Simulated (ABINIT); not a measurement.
# NbW (Cmmm) in ABINIT: relaxation of cell and atoms with PBEsol

Aim: the relaxation of cell and atoms of NbW with PBEsol.

Program: ABINIT 10.8.3 (patched build). These are calculated values, not measurements. Logs are shortened: lines on timing, memory, paths and dates and some standing lists are left out, and cuts for length are marked. The log counts tension as positive stress, the text compression.

### Step 1. The structure

The structure is orthorhombic, space group Cmmm (No. 65). Conventional cell: a = 3.235 Å, b = 4.547 Å, c = 4.598 Å, α = 90.00°, β = 90.00°, γ = 90.00°. Around W (site symmetry mmm) lie 4 W at 2.79 Å and 4 Nb at 2.81 Å. Nb (site symmetry mmm) is surrounded by 4 Nb at 2.79 Å and 4 W at 2.81 Å.

The cell comes from a database or a generator and needn't be the stable form of this composition.

### Step 2. Relaxation of cell and atoms, PBEsol

File run.abi:

```
# Pseudopotentials
pp_dirpath "./"
pseudos "W.GGA_PBE-JTH.xml, Nb.GGA_PBE-JTH.xml"

# Structure
acell 2.790243085 2.790243085 4.5984946638 Angstrom
rprim
     0.5796732402    -0.8148490257     0.0000000000
     0.5796732402     0.8148490257     0.0000000000
     0.0000000000     0.0000000000     1.0000000000
ntypat 2
znucl 74 41
natom 2
typat 1 2
xcart
     3.0564983085     0.0000000000     4.3449477501
     0.0000000000     0.0000000000     0.0000000000
chkprim 0
chksymtnons 0
tolsym 1.0e-6

# Plane-wave basis
ecut 16.0
pawecutdg 32.0
pawxcdev 0

# k points
kptopt 1
ngkpt 10 10 6
nshiftk 1
shiftk 0.0 0.0 0.0

# Exchange and correlation
ixc -116133

# Bands and occupations
nband 18
occopt 3
tsmear 0.00183747

# SCF cycle
nstep 100
tolvrs 1.0e-9

# Output
iomode 3
prtwf 0
prtden 0
prteig 0
prtebands 0
enunit 2

# Relaxation
ionmov 2
ntime 60
tolmxf 0.0001
optcell 2
dilatmx 1.08
ecutsm 0.5
```

Potentials or basis: JTH PAW PBE v2.0.

Launch:

```console
abinit run.abi > log 2>&1
```

run.abo:

```text
.Version 10.8.3 of ABINIT
 Symmetries : space group Cm m m (# 65); Bravais oC (1-face-center ortho.)
================================================================================
 Values of the parameters that define the memory need of the present run
     intxc =       0    ionmov =       2      iscf =      17    lmnmax =      18
     lnmax =       6     mgfft =      36  mpssoang =       3    mqgrid =    3001
     natom =       2  nloc_mem =       2    nspden =       1   nspinor =       1
    nsppol =       1      nsym =       8    n1xccc =       1    ntypat =       2
    occopt =       3   xclevel =       2
       mpw =         893          nfft =       20736          nkpt =         124
 PAW method is used; the additional fine FFT grid is defined by:
   mgfftf=        48    nfftf =     43200
================================================================================
================================================================================

--------------------------------------------------------------------------------
------------- Echo of variables that govern the present computation ------------
--------------------------------------------------------------------------------
 -outvars: echo values of preprocessed input variables --------
            acell      5.2727952554E+00  5.2727952554E+00  8.6898955060E+00 Bohr
              amu      1.83850000E+02  9.29063800E+01
          chkprim           0
      chksymtnons           0
          dilatmx      1.08000000E+00
             ecut      1.60000000E+01 Hartree
           ecutsm      5.00000000E-01 Hartree
           enunit           2
           ionmov           2
                       outvar_i_n : Printing only first  50 k-points.
              ixc     -116133
                       outvar_i_n : Printing only first  50 k-points.
         kptrlatt       10    0    0      0   10    0      0    0    6
          kptrlen      5.21393730E+01
            natom           2
            nband          18
            ngfft          24      24      36
          ngfftdg          30      30      48
             nkpt         124
            nstep         100
             nsym           8
            ntime          60
           ntypat           2
                       prtocc : prtvol=0, do not print more k-points.
           occopt           3
          optcell           2
        pawecutdg      3.20000000E+01 Hartree
         pawxcdev           0
           prtden           0
        prtebands           0
           prteig           0
            prtwf           0
            rprim      5.7967324020E-01 -8.1484902570E-01  0.0000000000E+00
                       5.7967324020E-01  8.1484902570E-01  0.0000000000E+00
                       0.0000000000E+00  0.0000000000E+00  1.0000000000E+00
          spgroup          65
           tolmxf      1.00000000E-04
           tolsym      1.00000000E-06
           tolvrs      1.00000000E-09
           tsmear      1.83747000E-03 Hartree
            typat      1  2
           useylm           1
                       outvars : Printing only first  50 k-points.
           xangst      1.6174292489E+00 -1.1424143254E-16  2.2992473304E+00
                      -1.1031099326E-09  2.9589780370E-26 -1.5426531074E-09
            xcart      3.0564983085E+00 -2.1588501974E-16  4.3449477501E+00
                      -2.0845756594E-09  5.5916581026E-26 -2.9151918803E-09
             xred      4.9999999966E-01  4.9999999966E-01  4.9999999966E-01
                      -3.4100716695E-10 -3.4100716695E-10 -3.3546915246E-10
            znucl       74.00000   41.00000

================================================================================

 chkinp: Checking input parameters for consistency.

================================================================================
== DATASET  1 ==================================================================

--- !DatasetInfo
iteration_state: {dtset: 1, }
dimensions: {natom: 2, nkpt: 124, mband: 18, nsppol: 1, nspinor: 1, nspden: 1, mpw: 893, }
cutoff_energies: {ecut:  16.0, pawecutdg:  32.0, }
electrons: {nelect:   2.70000000E+01, charge:   0.00000000E+00, occopt:   3.00000000E+00, tsmear:   1.83747000E-03, }
meta: {optdriver: 0, ionmov: 2, optcell: 2, iscf: 17, paral_kgb: 0, }
...

 Real(R)+Recip(G) space primitive vectors, cartesian coordinates (Bohr,Bohr^-1):
[... 22 lines left out ...]
 Radius for shape functions =  2.10354610
 Compensation charge density is not taken into account in XC energy/potential

- pspini: atom type   2  psp file is ./Nb.GGA_PBE-JTH.xml
 Pseudopotential format is: paw10
 basis_size (lnmax)=  6 (lmn_size= 18), orbitals=   0   0   1   1   2   2
 Spheres core radius: rc_sph= 2.22094190
 Shapefunction is BESSEL type: shapef(r,l)=aa(1,l)*jl(q(1,l)*r)+aa(2,l)*jl(q(2,l)*r)
 Radius for shape functions =  1.90969629
 Compensation charge density is not taken into account in XC energy/potential

   1.69376780E+03                                ecore*ucvol(ha*bohr**3)
--------------------------------------------------------------------------------

================================================================================

=== [ionmov= 2] Broyden-Fletcher-Goldfarb-Shanno method (forces)
================================================================================

--- Iteration: ( 1/60) Internal Cycle: (1/1)
--------------------------------------------------------------------------------

---SELF-CONSISTENT-FIELD CONVERGENCE--------------------------------------------
[... 760 lines left out ...]
 Difference of energy with previous step (new-old):
           Absolute (Ha)=-1.79422E-08
           Relative     =-1.41693E-10

 At Broyd/MD step   8, gradients are converged :
  max grad (force/stress) = 8.0342E-05 < tolmxf= 1.0000E-04 ha/bohr (free atoms)

================================================================================

 ----iterations are completed or convergence reached----

 Mean square residual over all n,k,spin=   17.582E-10; max=  17.296E-07
 reduced coordinates (array xred) for    2 atoms
       0.499999999659      0.499999999659      0.499999999665
      -0.000000000341     -0.000000000341     -0.000000000335
 rms dE/dt=  0.0000E+00; max dE/dt=  0.0000E+00; dE/dt below (all hartree)
    1       0.000000000000      0.000000000000      0.000000000000
    2       0.000000000000      0.000000000000      0.000000000000

 cartesian coordinates (angstrom) at end:
    1      1.60039542383392     0.00000000000000     2.27719658180992
    2     -0.00000000109149    -0.00000000000000    -0.00000000152786

 cartesian forces (hartree/bohr) at end:
    1     -0.00000000000000    -0.00000000000000    -0.00000000000000
    2     -0.00000000000000    -0.00000000000000    -0.00000000000000
 frms,max,avg= 0.0000000E+00 0.0000000E+00   0.000E+00  0.000E+00  0.000E+00 h/b

 cartesian forces (eV/Angstrom) at end:
    1     -0.00000000000000    -0.00000000000000    -0.00000000000000
    2     -0.00000000000000    -0.00000000000000    -0.00000000000000
 frms,max,avg= 0.0000000E+00 0.0000000E+00   0.000E+00  0.000E+00  0.000E+00 e/A
 length scales=  5.228601125671  5.228601125671  8.606555754723 bohr
              =  2.766856558730  2.766856558730  4.554393166676 angstroms
 Fermi (or HOMO) energy (hartree) =   0.43924   Average Vxc (hartree)=  -0.48190
 Eigenvalues (hartree) for nkpt= 124  k points:
 kpt#   1, nband= 18, wtk=  0.00167, kpt=  0.0000  0.0000  0.0000 (reduced coord)
  -2.25809   -1.54780   -0.94624   -0.93041   -0.92237   -0.66946   -0.64799   -0.63863
   0.15605    0.27154    0.35050    0.43582    0.43635    0.43835    0.51005    0.54562
   0.55219    0.56883
      occupation numbers for kpt#   1
   2.00000    2.00000    2.00000    2.00000    2.00000    2.00000    2.00000    2.00000
   2.00000    2.00000    2.00000    1.73022    1.65552    1.23551    0.00000    0.00000
   0.00000    0.00000
 prteigrs : prtvol=0 or 1, do not print more k-points.

 Fermi (or HOMO) energy (eV) =  11.95220   Average Vxc (eV)= -13.11307
 Eigenvalues (   eV  ) for nkpt= 124  k points:
 kpt#   1, nband= 18, wtk=  0.00167, kpt=  0.0000  0.0000  0.0000 (reduced coord)
 -61.44582  -42.11779  -25.74838  -25.31777  -25.09902  -18.21690  -17.63257  -17.37813
   4.24624    7.38901    9.53751   11.85928   11.87371   11.92820   13.87913   14.84702
  15.02587   15.47857
 prteigrs : prtvol=0 or 1, do not print more k-points.

--- !EnergyTerms
iteration_state     : {dtset: 1, itime: 8, icycle: 1, }
comment             : Components of total free energy in Hartree
kinetic             :  2.00874880062935E+01
hartree             :  1.84989591762762E+01
xc                  : -1.42075416380217E+01
Ewald energy        : -1.09590227482326E+02
psp_core            :  7.62834265373492E+00
local_psp           : -6.68202432101893E+01
PAW spherical_terms :  1.77770253466041E+01
internal            : -1.26626197147628E+02
'-kT*entropy'       : -4.57886936146947E-04
total_energy        : -1.26626655034564E+02
total_energy_eV     : -3.44568681918212E+03
...

--- !EnergyTermsDC
iteration_state     : {dtset: 1, itime: 8, icycle: 1, }
comment             : '"Double-counting" decomposition of free energy'
band_energy         : -1.33582298719689E+01
Ewald energy        : -1.09590227482326E+02
psp_core            :  7.62834265373492E+00
xc_dc               : -2.06237457248793E+01
PAW spherical_terms :  9.31766913136542E+00
internal            : -1.26626191294074E+02
'-kT*entropy'       : -4.57886936146947E-04
total_energy_dc     : -1.26626649181010E+02
total_energy_dc_eV  : -3.44568665989879E+03
...

--- !EnergyTermsWithPAWCore
iteration_state     : {dtset: 1, itime: 8, icycle: 1, }
comment             : 'Components of total free energy, including PAW core contributions'
Total energy        : -1.99561643396213E+04
Total energy DC     : -1.99561643337677E+04
Total energy (eV)   : -5.43034895833707E+05
Total energy DC (eV): -5.43034895674424E+05
...

 Cartesian components of stress tensor (hartree/bohr^3)
  sigma(1 1)= -8.03418228E-07  sigma(3 2)=  0.00000000E+00
  sigma(2 2)= -2.36179876E-07  sigma(3 1)=  0.00000000E+00
  sigma(3 3)= -8.67382360E-08  sigma(2 1)=  0.00000000E+00

-Cartesian components of stress tensor (GPa)         [Pressure=  1.1046E-02 GPa]
- sigma(1 1)= -2.36373804E-02  sigma(3 2)=  0.00000000E+00
- sigma(2 2)= -6.94865186E-03  sigma(3 1)=  0.00000000E+00
- sigma(3 3)= -2.55192701E-03  sigma(2 1)=  0.00000000E+00

== END DATASET(S) ==============================================================
================================================================================

 -outvars: echo values of variables after computation  --------
            acell      5.2286011257E+00  5.2286011257E+00  8.6065557547E+00 Bohr
           etotal     -1.2662664918E+02
            fcart     -0.0000000000E+00 -0.0000000000E+00 -0.0000000000E+00
                      -0.0000000000E+00 -0.0000000000E+00 -0.0000000000E+00
            rprim      5.7841647767E-01 -8.1574161250E-01  0.0000000000E+00
                       5.7841647767E-01  8.1574161250E-01  0.0000000000E+00
                       0.0000000000E+00  0.0000000000E+00  1.0000000000E+00
           strten     -8.0341822821E-07 -2.3617987622E-07 -8.6738235996E-08
                       0.0000000000E+00  0.0000000000E+00  0.0000000000E+00
           xangst      1.6003954238E+00  1.5383303907E-16  2.2771965818E+00
                      -1.0914926197E-09 -1.2455834305E-25 -1.5278584156E-09
             xred      4.9999999966E-01  4.9999999966E-01  4.9999999966E-01
                      -3.4100716695E-10 -3.4100716695E-10 -3.3546915246E-10
 Calculation completed.
```

It took 8.9 min on 1 thread of Intel Xeon Platinum 8259CL at 2.50GHz (Skylake/Cascade Lake), shared host; peak memory 0.16 GiB.

What came out:

```yaml
Free_energy: -3445.6867 eV
Relaxed_volume: 16.45 Å³/atom
Relaxed_cell: a = 2.767 Å, b = 2.767 Å, c = 4.554 Å, α = 90.00°, β = 90.00°, γ = 109.32°
Space_group_after_relaxing_to_0.05_Å: Cmmm (No. 65)
Energy_gained_by_relaxing: 9.5 meV/atom
Ionic_steps: 8
Pressure_after_relaxing: 0.0 GPa
Band_gap_on_the_k_mesh: none (metal or under the smearing width)
Valence_electrons_inside_the_program's_atomic_spheres: W 11.73; Nb 10.26
```

Step by step:
```
step  energy change (eV)  largest force (eV/Å)  pressure (GPa)  volume (Å³)
   1              0.0000                0.0000           -6.48        33.82
   2             -0.0175                0.0000           -1.86        33.16
   3             -0.0190                0.0000            0.07        32.90
   4             -0.0190                0.0000            0.01        32.90
   5             -0.0190                0.0000           -0.03        32.91
   6             -0.0190                0.0000           -0.01        32.90
   7             -0.0190                0.0000            0.01        32.90
   8             -0.0190                0.0000            0.01        32.90
```

Final structure:
```
CELL_PARAMETERS angstrom
1.60040 -2.25704 0.00000
1.60040 2.25704 0.00000
0.00000 0.00000 4.55439
ATOMIC_POSITIONS crystal
W 0.50000 0.50000 0.50000
Nb 0.00000 0.00000 0.00000
```

Caveat: the PAW data sets were made with another functional, which shifts forces and pressure a little. Spin-orbit coupling is left out, which matters for the levels of W.
